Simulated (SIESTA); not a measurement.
Set up this calculation in SIESTA 5.4.2, as the native input.

* Task: relaxation of cell and atoms
* Functional: PBE
* Potentials or basis: unnamed-code NC with PseudoDojo 0.4 standard (PBE files)
* Basis: DZP (energy shift 0.003 Ry; two zetas on semicore shells)
* Grid cutoff: 800 Ry
* Energy shift: 0.003 Ry
* k mesh: 5 × 5 × 5
* Occupations: fermi-dirac, width 0.05 eV
* Spin: no spin polarisation
* optimiser: CG
* force tolerance: 0.02 eV/Å

The system is Sn2Pt.

```xyz
3
Lattice="0.0000 3.2125 3.2125 3.2125 0.0000 3.2125 3.2125 3.2125 0.0000" Properties=species:S:1:pos:R:3 pbc="T T T"
Pt    0.0000    0.0000    0.0000
Sn    4.8187    4.8187    4.8187
Sn    1.6062    1.6062    1.6062
```

One way to write it, as run:

Sn2Pt.fdf

```
SystemName                      Sn2Pt
SystemLabel                     Sn2Pt
NumberOfSpecies                 2
NumberOfAtoms                   3
%block ChemicalSpeciesLabel
  1  78 Pt
  2  50 Sn
%endblock ChemicalSpeciesLabel

LatticeConstant                 1.0 Ang
%block LatticeVectors
     0.0000000000     3.2125000000     3.2125000000
     3.2125000000     0.0000000000     3.2125000000
     3.2125000000     3.2125000000     0.0000000000
%endblock LatticeVectors
AtomicCoordinatesFormat         Fractional
%block AtomicCoordinatesAndAtomicSpecies
     0.0000000000     0.0000000000     0.0000000000  1  Pt
     0.7500000000     0.7500000000     0.7500000000  2  Sn
     0.2500000000     0.2500000000     0.2500000000  2  Sn
%endblock AtomicCoordinatesAndAtomicSpecies

%block kgrid.MonkhorstPack
    5   0   0  0.0
    0   5   0  0.0
    0   0   5  0.0
%endblock kgrid.MonkhorstPack
XC.Functional                   GGA
XC.Authors                      PBE
PAO.BasisSize                   DZP
PAO.EnergyShift                 0.003 Ry
Mesh.Cutoff                     800 Ry
OccupationFunction              FD
ElectronicTemperature           0.05 eV
MaxSCFIterations                120
SCF.MustConverge                false
SCF.Mixer.Method                Pulay
SCF.Mixer.Weight                0.25
SCF.Mixer.History               8
SCF.DM.Tolerance                5.0e-05
SCF.H.Tolerance                 1.0e-03 eV
WriteForces                     true
Charge.Mulliken                 end
Charge.Hirshfeld                end
Charge.Voronoi                  end
SaveRho                         true
SaveElectrostaticPotential      true
MD.TypeOfRun                    CG
MD.Steps                        40
MD.MaxForceTol                  0.02 eV/Ang
MD.MaxDispl                     0.1 Ang
WriteCoorStep                   true
AtomCoorFormatOut               Fractional
MD.VariableCell                 true
MD.MaxStressTol                 0.1 GPa
%block PAO.Basis
  Pt 5
  n=5 0 2
    2.738 0.000
  n=6 0 2
    7.326 0.000
  n=5 1 2
    3.260 0.000
  n=6 1 1
    7.326
  n=5 2 2
    5.692 0.000
  Sn 4
  n=5 0 2
    6.432 0.000
  n=5 1 2
    8.686 0.000
  n=4 2 2
    3.759 0.000
  n=5 2 1
    8.686
%endblock PAO.Basis
```

Potentials or basis: unnamed-code NC with PseudoDojo 0.4 standard (PBE files), DZP (energy shift 0.003 Ry; two zetas on semicore shells).

The run is started by

```bash
$ siesta Sn2Pt.fdf > Sn2Pt.out 2>&1
```

It gave:

```json
{"Relaxed volume": "23.80 Å³/atom", "Relaxed cell": "a = 4.657 Å, b = 4.657 Å, c = 4.657 Å, α = 60.00°, β = 60.00°, γ = 60.00°", "Space group after relaxing (to 0.05 Å)": "Fm-3m (No. 225)", "Energy gained by relaxing": "36.8 meV/atom", "Ionic steps": "4", "Pressure after relaxing": "-0.1 GPa", "Band gap on the k mesh": "none (metal or under the smearing width)", "Hirshfeld charges": "Pt +0.03; Sn -0.01 e", "Voronoi charges": "Pt -0.07; Sn +0.04 e"}
```

Caveat: Mulliken charges of long-ranged orbitals can have an unphysical sign; short orbitals over semicore shells can move pressures by several GPa; the basis of atomic orbitals isn't converged, which shifts pressures, moduli and gaps.

It took 4.5 min on 1 thread of Arm Neoverse V2, on a shared host, peak memory 0.49 GiB.
